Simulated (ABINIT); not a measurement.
The system is BaF2 (Frankdicksonite).

```
Ba F
1.0
     0.00000    3.10005    3.10005
     3.10005    0.00000    3.10005
     3.10005    3.10005    0.00000
Ba F
1 2
Cartesian
  0.0000 0.0000 0.0000
  4.6501 4.6501 4.6501
  1.5500 1.5500 1.5500
```

Base run:

```yaml
Program: ABINIT 10.8.3 (patched build)
Functional: PW91
Potentials_or_basis: JTH PAW PBE v2.0
Cutoff: 626 eV
k_mesh: 8 × 8 × 8
Occupations: fermi-dirac, width 0.05 eV
Spin: no spin polarisation
```

Its results: band gap on the k mesh 6.84 eV, indirect (least direct gap 6.92 eV); pressure 1.7 GPa.

Q: After a change of settings the same cell gave: band gap on the k mesh 6.65 eV, indirect (least direct gap 6.73 eV); pressure -1.1 GPa. Which change was it?
A. functional from PW91 to LDA; potentials or basis from JTH PAW PBE v2.0 to PseudoDojo NC SR LDA v0.4 stringent; cutoff from 626 eV to 1143 eV
B. functional from PW91 to RPBE
C. functional from PW91 to SOGGA

A: C.

SOGGA binds more tightly than PW91, so the same cell stands under less pressure.

Caveats: this set's barium file shifts pressures by 1.5 GPa and gaps by 0.1 eV against other sets; the PAW data sets were made with another functional, which shifts forces and pressure a little; spin-orbit coupling is left out, which moves the levels of the heavy elements.

Run times: 7 timed runs behind this (inputs of 3 atoms) needed 15 s to 5 min of wall time each (median 1.8 min), on one thread of Arm Neoverse V1. Of these: SOGGA band structure, 1.7 min; PW91 band structure, 1.8 min; RPBE band structure, 2 min; LDA band structure, 4.9 min. Launch command: `abinit run.abi > log 2>&1`. The times give a sense of scale, and aren't a controlled comparison. The hosts were shared with other jobs.
